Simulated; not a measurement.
Working through cell relaxations under several functionals of V3Si, space group Im-3m

Computed with the Python package of the program (0.2.0).

The cells in order, each with its output:

In [1]:
```python
import warnings

import dft as az
import numpy as np
```

In [2]:
```python
def edges_and_angles(cell):
    cell = np.asarray(cell)
    a, b, c = np.linalg.norm(cell, axis=1)
    cosines = cell[1] @ cell[2] / (b * c), cell[0] @ cell[2] / (a * c), cell[0] @ cell[1] / (a * b)
    return (a, b, c, *np.degrees(np.arccos(cosines)))
```

In [3]:
```python
warnings.simplefilter("ignore", az.DeckWarning)

lattice = az.Lattice.of(
    (-2.460986, 2.460986, 2.460986),
    (2.460986, -2.460986, 2.460986),
    (2.460986, 2.460986, -2.460986),
)
sites = [
    ("V", (0.5, 0.5, 0.0)),
    ("V", (0.5, 0.0, 0.5)),
    ("V", (0.0, 0.5, 0.5)),
    ("Si", (0.0, 0.0, 0.0)),
]
cell = az.Crystal(lattice=lattice)
for symbol, position in sites:
    cell = cell.atom(symbol, position)
cell = cell.moments(V=1.5)
```

In [4]:
```python
[site.symbol for site in cell.resolved().sites]
```
Out [4]:
```text
['V', 'V', 'V', 'Si']
```

In [5]:
```python
calculation = (
    cell.calculation()
    .spin("collinear")
    .basis(320, xc_grid=3)
    .occupations("fermi_dirac", width=0.3)
    .scf(tolerance=1e-05, max_iterations=150)
    .mixing("broyden")
    .kpoints(8)
    .eigensolver("davidson", full_accuracy=True)
    .relax(cell=True, density_extrapolation="transplant")
)
```

In [6]:
```python
levels = [("pbesol", "none"), ("lda", "none"), ("blyp", "d3bj")]
print("level            a       b       c    alpha   beta  gamma  V/atom  steps")
for name, dispersion in levels:
    seen = []
    run = calculation.functional(name, dispersion=dispersion).session().plan()
    result = run.execute(on_event=lambda e: seen.append(e) if e["event"] == "relax_step" else None)
    cell = result.lattice.cell_ang
    label = name if dispersion == "none" else f"{name}+{dispersion}"
    print("{:13s} {:7.4f} {:7.4f} {:7.4f} {:6.2f} {:6.2f} {:6.2f}".format(label, *edges_and_angles(cell)), f"{abs(np.linalg.det(cell)) / len(result.lattice.sites):7.3f} {len(seen):5d}")
```
```text
level            a       b       c    alpha   beta  gamma  V/atom  steps
RunWarning: the starting moments were not kept: the SCF closed with an absolute magnetisation of 1.3e-6 μB, where they sum to 4.5 μB in size (3 sites). That is at most 0.1 of that sum. Measured as dr2_m measures the in/out step, that magnetisation stands [...]
pbesol         4.2300  4.2300  4.2300 109.47 109.47 109.47  14.566     9
lda            4.1825  4.1825  4.1825 109.47 109.47 109.47  14.081    11
blyp+d3bj      4.1882  4.1882  4.1882 109.47 109.47 109.47  14.138     8
```

From smallest to largest: LDA (14.08 Å³ an atom, -5.5 % against the start), BLYP+D3BJ (14.14 Å³ an atom, -5.1 % against the start) and PBEsol (14.57 Å³ an atom, -2.3 % against the start). The spread is 3.4 % in volume.

What to keep in mind:
- These settings explore the input space; cutoff and mesh may be short of convergence.
- The cutoff lies under the one recommended for these potentials.
- The SCF didn't keep the moments it started from (some shrank, vanished or turned); what is printed is the state reached.
- Forces vanish by symmetry, so the ions can't move, and the end may be a saddle.
- BLYP and dispersion corrections can be off by several per cent in the lattices of metals, and by several GPa in the pressure at a fixed cell.
- For a metal this k-point mesh is coarse: on a finer one energies can move by several to tens of meV an atom and pressures by half a GPa or more, differences at one mesh by less.
- Edges and angles are those of the cell as typed, here a primitive one, not of the conventional cell.
- The structure comes from a database of computed cells and needn't be a stable or known phase.
- Warnings are shown shortened and without file and line.
- The script silences the warnings on its input, which a real study should read.
- Run time: 4.2 min on 1 thread of Intel(R) Xeon(R) Platinum 8488C (Sapphire Rapids), with other jobs on the host, peak memory 0.5 GiB.
